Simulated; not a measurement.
# AgAu (P-6m2): further runs

The runs below take AgAu through single point, equation of state, with PBEsol.

Everything below comes from runs of the program. Logs are shortened: lines on timing, memory, paths and dates and some standing lists are left out, and cuts for length are marked.

## 1. The structure

The structure is hexagonal, space group P-6m2 (No. 187). The conventional cell has a = 2.935 Å, b = 2.935 Å, c = 4.697 Å, α = 90.00°, β = 90.00°, γ = 120.00°. Au (site symmetry -6m2) is surrounded by 6 Ag at 2.90 Å and 6 Au at 2.94 Å. Ag (site symmetry -6m2) is surrounded by 6 Au at 2.90 Å and 6 Ag at 2.94 Å.

The cell comes from a database or a generator and needn't be the stable form of this composition.

## 2. Single point, PBEsol, 16.47 Å³/atom (volume scaled by 0.94)

Input file input.yaml:

```yaml
crystal:
  lattice:
    - [2.8752484235, 0.0, 0.0]
    - [-1.4376242118, 2.490038177, 0.0]
    - [0.0, 0.0, 4.6010229409]
  atoms:
    - { symbol: Au, position: [0.6666666667, 0.3333333333, 0.0] }
    - { symbol: Ag, position: [0.0, 0.0, 0.5] }
hamiltonian:
  xc: pbesol
  pseudopotentials: { kind: paw }
kpoints:
  mp_grid: { grid: [10, 10, 6] }
scf:
  occupations: { method: fermi_dirac, width: 0.05 }
output:
  forces: true
  stress: true
  eigenvalues: true
```

Potentials or basis: built-in PAW.

Run with:

```bash
$ dft run input.yaml --threads 2 --pin off --max-ram 5632MiB --backend cpu --events-out ev --progress --plain --runs-dir out
```

Output:

```text
Warning: RAYON_NUM_THREADS=2 ignored (pool sized by the plan → 2); use --threads N
Engine: dft, x86_64-unknown-linux-gnu
Pseudopotentials: kind: paw
Pseudopotential: Au, paw, valence charge 19, recommended cutoff 420 eV (normal), Au.paw
Pseudopotential: Ag, paw, valence charge 19, recommended cutoff 420 eV (normal), Ag.paw
Functional definition: PBEsol
  exchange = pbesol_x
  correlation = pbesol_c
Crystal: 2 atoms, lattice volume = 32.941 Å³
Basis set: ecut = 420 eV, 627 PW (Γ), exchange–correlation on 40×40×64 points (8 copies of the dense FFT grid, shifted against one another)
Bands: 23, of which v1, the nominal top of the filled ones, is band 19 counted from 1 (18 counted from 0)
Symmetry: 12 space group operations
Space group: P-6m2 (ITA 187), of the structure as read, at distance tolerance 3.2e-5 Å
k-points: 56 of 600 (time reversal used)
Non-local potential: Au, projectors of the file, l = 0: 3, l = 1: 2, l = 2: 2, l = 3: 1
Non-local potential: Ag, projectors of the file, l = 0: 3, l = 1: 2, l = 2: 2, l = 3: 1
PAW form: soft (Blöchl's): semilocal exchange-correlation on the pseudo side does not see the compensation charge
PAW frozen core: Au, regenerated for the run's functional, and the local potential with it (the file was generated under x = pbe(κ = 0.804, μ = 0.2195149727645171), c = pbe(β = 0.06672455060314922))
PAW frozen core: Ag, regenerated for the run's functional, and the local potential with it (the file was generated under x = pbe(κ = 0.804, μ = 0.2195149727645171), c = pbe(β = 0.06672455060314922))
PAW one-centre angular grid: Au, 590 points (default); XC on 64 Gauss nodes
PAW one-centre angular grid: Ag, 590 points (default); XC on 64 Gauss nodes
Initial density: superposition of atomic densities (neutral atoms: chi_scale 0, normalization atom), corrected by the library's trained network
Initial wavefunctions: pseudopotential atomic-orbital guess
Functional: x = pbesol(κ = 0.804, μ = 0.12345679012345678), c = pbesol(β = 0.046)
SCF iter   1: F=—  HF=-20529.393298 eV  |F-HF|=—  |Δ(HF+E_count)|=         —  Δρ=8.94e-3  dr2=2.38e-2  ethr=1.77e-3  ⟨swp⟩=4.6  Hψ=4868  notcnv=0
preconditioner: auto → Kerker (q_TF=auto, 2.794 Å⁻¹)  [metal: Δε(μ)=0.007 eV  Ē_g=11.379 eV  σ=0.050 eV  W_gap=0.03  n_scr=10 (ndim 8)  ℏωp=30.3 eV  f_vac=0.000  D(μ)=0.89/eV (n_scr^D=2)]
SCF iter   2: F=—  HF=-20529.387826 eV  |F-HF|=—  |Δ(HF+E_count)|=   5.47e-3  Δρ=2.85e-3  dr2=2.17e-3  ethr=6.26e-5  ⟨swp⟩=2.4  Hψ=2475  notcnv=0  defer=6
SCF iter   3: F=—  HF=-20529.387329 eV  |F-HF|=—  |Δ(HF+E_count)|=   4.97e-4  Δρ=1.11e-3  dr2=2.49e-4  ethr=5.70e-6  ⟨swp⟩=2.3  Hψ=1703  notcnv=0  defer=6
SCF iter   4: F=—  HF=-20529.387311 eV  |F-HF|=—  |Δ(HF+E_count)|=   1.78e-5  Δρ=2.29e-4  dr2=2.14e-5  ethr=6.56e-7  ⟨swp⟩=2.5  Hψ=2322  notcnv=0  defer=6
SCF iter   5: F=—  HF=-20529.387315 eV  |F-HF|=—  |Δ(HF+E_count)|=   3.60e-6  Δρ=7.10e-5  dr2=3.66e-6  ethr=5.62e-8  ⟨swp⟩=1.1  Hψ=1288  notcnv=0  defer=6
SCF iter   6: F=—  HF=-20529.387314 eV  |F-HF|=—  |Δ(HF+E_count)|=   9.36e-7  Δρ=2.28e-5  dr2=2.98e-7  ethr=9.63e-9  ⟨swp⟩=2.3  Hψ=1880  notcnv=0  defer=6
SCF iter   7: F=-20529.387314 eV  HF=-20529.387314 eV  |F-HF|=1.26e-8  |Δ(HF+E_count)|=   8.72e-8  Δρ=6.56e-6  dr2=1.82e-8  ethr=2.63e-10  ⟨swp⟩=4.8  Hψ=4690  notcnv=0
SCF 1 converged in 7 iterations: F = -20529.387314 eV  dr2 = 1.82e-8
SCF converged after 7 iterations
Free energy (F): -20529.387314 eV
Harris-Foulkes:  -20529.387314 eV  (|F-HF|=1.26e-8)
Internal energy: -20529.380161 eV  (E = F + TS)
E sigma→0 (E₀):  -20529.383737 eV
Entropy (-TS):   -0.007152 eV (-3.576 meV/atom)
Fermi energy:    19.580103 eV
--- Per-component energies (eV) ---
  E_band       = -418.077811
  E_kinetic    = 1133.106461
  E_local      = -3796.342454  (includes V_loc(G=0)·N_el)
  E_nonlocal   = 159.903353
  E_hartree    = 1684.902963
  E_xc         = -410.990031
  E_vxc        = -509.950780  (∫ρ·V_xc dr)
  E_paw        = -13400.154902  (= ΣΔE_a)
  E_vpaw       = -774.593508  (= ΣTr[D̂ρ^β])
  E_aug_tail   = 0.001673  (compensation charges beyond the density's cutoff)
  E_ewald      = -5900.439443
  E_core_change = 0.632218  (= ΣΔE_core)
  E_smearing   = -0.007152  (= −TS)
  E_closure    = 0.000000  (closes the sum)
  Σ components = -20529.387314   (vs F -20529.387314, Δ=0.00e0)
--- Forces (eV/Å), atoms counted from 1 ---
  atom   1  Au     0.00000000     0.00000000     0.00000000
  atom   2  Ag    -0.00000000    -0.00000000     0.00000000
  max |Σ_I F_I| component: 2.78e-17 eV/Å
--- Stress (GPa, compression-positive) ---
        2.647115       0.000000       0.000000
        0.000000       2.647115       0.000000
        0.000000       0.000000       5.361363
  P = ⅓ Tr σ = 3.5519 GPa (35.519 kbar)
--- Band table (eV; the first three rows and the last of 56) ---
  k-point 0: bands = ["-85.9105", "-72.2352", "-37.3366", "-37.2207", "-37.2207", "-35.7364", "-35.6731", "-35.6731", "10.3204", "12.7189", "14.9024", "14.9024", "14.9151", "15.2848", "15.2848", "15.5575", "15.5575", "17.1251", "17.1251", "18.9664", "23.5283", "34.3608", "36.7771"]
  k-point 1: bands = ["-85.9105", "-72.2352", "-37.3347", "-37.2207", "-37.2207", "-35.7387", "-35.6732", "-35.6732", "10.5365", "12.7777", "14.8244", "14.8244", "14.8474", "15.1761", "15.1761", "15.7795", "15.7795", "17.1068", "17.1068", "17.7455", "25.1614", "34.0999", "36.1730"]
  k-point 2: bands = ["-85.9105", "-72.2352", "-37.3309", "-37.2206", "-37.2206", "-35.7434", "-35.6733", "-35.6733", "11.0834", "12.9057", "14.7253", "14.7572", "14.7572", "14.9841", "14.9841", "15.9606", "16.1626", "16.1626", "17.0163", "17.0163", "28.2165", "33.6251", "35.0528"]
  k-point 55: bands = ["-85.9012", "-72.2215", "-37.3607", "-37.3273", "-37.3083", "-35.7767", "-35.7524", "-35.7246", "13.5470", "13.6203", "14.2595", "14.3116", "14.9189", "14.9487", "15.7234", "15.7836", "16.9345", "17.3020", "22.6769", "22.7984", "24.6170", "26.2362", "26.6570"]
```

It took 9.2 s on 2 threads of Intel Xeon at 2.50GHz (Skylake/Cascade Lake), shared host; peak memory 0.36 GiB.

What came out:

* Free energy: -20529.3873 eV
* Pressure: 3.6 GPa
* Band gap on the k mesh: none (metal or under the smearing width)

Caveat: the PAW data sets come from PBE, with cores solved anew for the run's functional, which leaves a small shift of forces and pressure.

## 3. Single point, PBEsol, 16.82 Å³/atom (volume scaled by 0.96)

input.yaml: that of step 2 with these lines changed.

```diff
@@ -2,5 +2,5 @@
   lattice:
-    - [2.8752484235, 0.0, 0.0]
-    - [-1.4376242118, 2.490038177, 0.0]
-    - [0.0, 0.0, 4.6010229409]
+    - [2.895497319, 0.0, 0.0]
+    - [-1.4477486595, 2.5075742349, 0.0]
+    - [0.0, 0.0, 4.6334255785]
   atoms:
```

Potentials or basis: built-in PAW.

Run with:

```bash
$ dft run input.yaml --threads 2 --pin off --max-ram 5632MiB --backend cpu --events-out ev --progress --plain --runs-dir out
```

Run time: 8.6 s. Hardware: 2 threads of Intel Xeon at 2.50GHz (Skylake/Cascade Lake), shared host; peak memory 0.36 GiB.

The run converged. Its results:

| Property | Result |
| --- | --- |
| Free energy | -20529.3956 eV |
| Pressure | 0.3 GPa |
| Band gap on the k mesh | none (metal or under the smearing width) |

Caveat: the PAW data sets come from PBE, with cores solved anew for the run's functional, which leaves a small shift of forces and pressure.

## 4. Single point, PBEsol, 17.17 Å³/atom (volume scaled by 0.98)

input.yaml: that of step 3 with these lines changed.

```diff
@@ -2,5 +2,5 @@
   lattice:
-    - [2.895497319, 0.0, 0.0]
-    - [-1.4477486595, 2.5075742349, 0.0]
-    - [0.0, 0.0, 4.6334255785]
+    - [2.9154668971, 0.0, 0.0]
+    - [-1.4577334486, 2.5248683968, 0.0]
+    - [0.0, 0.0, 4.6653812475]
   atoms:
```

Run with:

```bash
$ dft run input.yaml --threads 2 --pin off --max-ram 5632MiB --backend cpu --events-out ev --progress --plain --runs-dir out
```

It took 7.9 s on 2 threads of Intel Xeon at 2.50GHz (Skylake/Cascade Lake), shared host; peak memory 0.36 GiB.

The run converged. Its results:

| Item | Value |
| --- | --- |
| Free energy | -20529.3909 eV |
| Pressure | -2.4 GPa |
| Band gap on the k mesh | none (metal or under the smearing width) |

Caveat: the PAW data sets come from PBE, with cores solved anew for the run's functional, which leaves a small shift of forces and pressure.

## 5. Single point, PBEsol, 17.52 Å³/atom

input.yaml: that of step 4 with these lines changed.

```diff
@@ -2,5 +2,5 @@
   lattice:
-    - [2.9154668971, 0.0, 0.0]
-    - [-1.4577334486, 2.5248683968, 0.0]
-    - [0.0, 0.0, 4.6653812475]
+    - [2.9351665953, 0.0, 0.0]
+    - [-1.4675832977, 2.5419288359, 0.0]
+    - [0.0, 0.0, 4.69690505]
   atoms:
```

Run with:

```bash
$ dft run input.yaml --threads 2 --pin off --max-ram 5632MiB --backend cpu --events-out ev --progress --plain --runs-dir out
```

Wall time 8.7 s (2 threads of Intel Xeon at 2.50GHz (Skylake/Cascade Lake), shared host); peak memory 0.36 GiB.

Results (log left out):

* Free energy: -20529.3747 eV
* Pressure: -4.9 GPa
* Band gap on the k mesh: none (metal or under the smearing width)

Caveat: the PAW data sets come from PBE, with cores solved anew for the run's functional, which leaves a small shift of forces and pressure.

## 6. Single point, PBEsol, 17.87 Å³/atom (volume scaled by 1.02)

input.yaml: that of step 5 with these lines changed.

```diff
@@ -2,5 +2,5 @@
   lattice:
-    - [2.9351665953, 0.0, 0.0]
-    - [-1.4675832977, 2.5419288359, 0.0]
-    - [0.0, 0.0, 4.69690505]
+    - [2.9546053512, 0.0, 0.0]
+    - [-1.4773026756, 2.5587632923, 0.0]
+    - [0.0, 0.0, 4.728011288]
   atoms:
```

Potentials or basis: built-in PAW.

Run with:

```bash
$ dft run input.yaml --threads 2 --pin off --max-ram 5632MiB --backend cpu --events-out ev --progress --plain --runs-dir out
```

It took 7.9 s on 2 threads of Intel Xeon at 2.50GHz (Skylake/Cascade Lake), shared host; peak memory 0.36 GiB.

Results (log left out):

```yaml
Free_energy: -20529.3487 eV
Pressure: -7.0 GPa
Band_gap_on_the_k_mesh: none (metal or under the smearing width)
```

Caveat: the PAW data sets come from PBE, with cores solved anew for the run's functional, which leaves a small shift of forces and pressure.

## 7. Single point, PBEsol, 18.22 Å³/atom (volume scaled by 1.04)

input.yaml: that of step 6 with these lines changed.

```diff
@@ -2,5 +2,5 @@
   lattice:
-    - [2.9546053512, 0.0, 0.0]
-    - [-1.4773026756, 2.5587632923, 0.0]
-    - [0.0, 0.0, 4.728011288]
+    - [2.9737916378, 0.0, 0.0]
+    - [-1.486895819, 2.5753791039, 0.0]
+    - [0.0, 0.0, 4.7587135203]
   atoms:
@@ -19 +19,5 @@
   eigenvalues: true
+  write_density: true
+  write_potential: true
+  elf: true
+  volumetric_format: npy
```

Run with:

```bash
$ dft run input.yaml --threads 2 --pin off --max-ram 5632MiB --backend cpu --events-out ev --progress --plain --runs-dir out
```

Run time: 11 s. Hardware: 2 threads of Intel Xeon at 2.50GHz (Skylake/Cascade Lake), shared host; peak memory 0.38 GiB.

It converged, with:

```
Free energy            : -20529.3141 eV
Pressure               : -8.8 GPa
Band gap on the k mesh : none (metal or under the smearing width)
```

Caveat: the PAW data sets come from PBE, with cores solved anew for the run's functional, which leaves a small shift of forces and pressure.

## 8. Single point, PBEsol, 18.57 Å³/atom (volume scaled by 1.06)

Input file input.yaml:

```yaml
crystal:
  lattice:
    - [2.9927334965, 0.0, 0.0]
    - [-1.4963667483, 2.5917832348, 0.0]
    - [0.0, 0.0, 4.7890246147]
  atoms:
    - { symbol: Au, position: [0.6666666667, 0.3333333333, 0.0] }
    - { symbol: Ag, position: [0.0, 0.0, 0.5] }
hamiltonian:
  xc: pbesol
  pseudopotentials: { kind: paw }
kpoints:
  mp_grid: { grid: [10, 10, 6] }
scf:
  occupations: { method: fermi_dirac, width: 0.05 }
output:
  forces: true
  stress: true
  eigenvalues: true
```

Run with:

```bash
$ dft run input.yaml --threads 2 --pin off --max-ram 5632MiB --backend cpu --events-out ev --progress --plain --runs-dir out
```

Run time: 10 s. Hardware: 2 threads of Intel Xeon at 2.50GHz (Skylake/Cascade Lake), shared host; peak memory 0.37 GiB.

It converged, with:

```
Free energy            : -20529.2720 eV
Pressure               : -10.4 GPa
Band gap on the k mesh : none (metal or under the smearing width)
```

Caveat: the PAW data sets come from PBE, with cores solved anew for the run's functional, which leaves a small shift of forces and pressure.

## 9. Equation of state, PBEsol

Potentials or basis: built-in PAW.

No new run: the results of the series are fitted here.

What came out:

```
Equilibrium volume                        : 16.86 Å³/atom
Bulk modulus at fixed shape and positions : 141 GPa
Pressure derivative of the bulk modulus   : 5.6
```

Energy against volume, from the lowest point:
```
volume (Å³/atom)  energy (meV/atom)
          16.470               4.16
          16.821               0.00
          17.171               2.39
          17.522              10.45
          17.872              23.44
          18.223              40.76
          18.573              61.82
```

Caveat: the cell was scaled at fixed shape and fractional positions, which overstates the stiffness of a crystal with free parameters, most of all of layers and chains. The run has no spin-orbit coupling, so splittings on Au are missing.
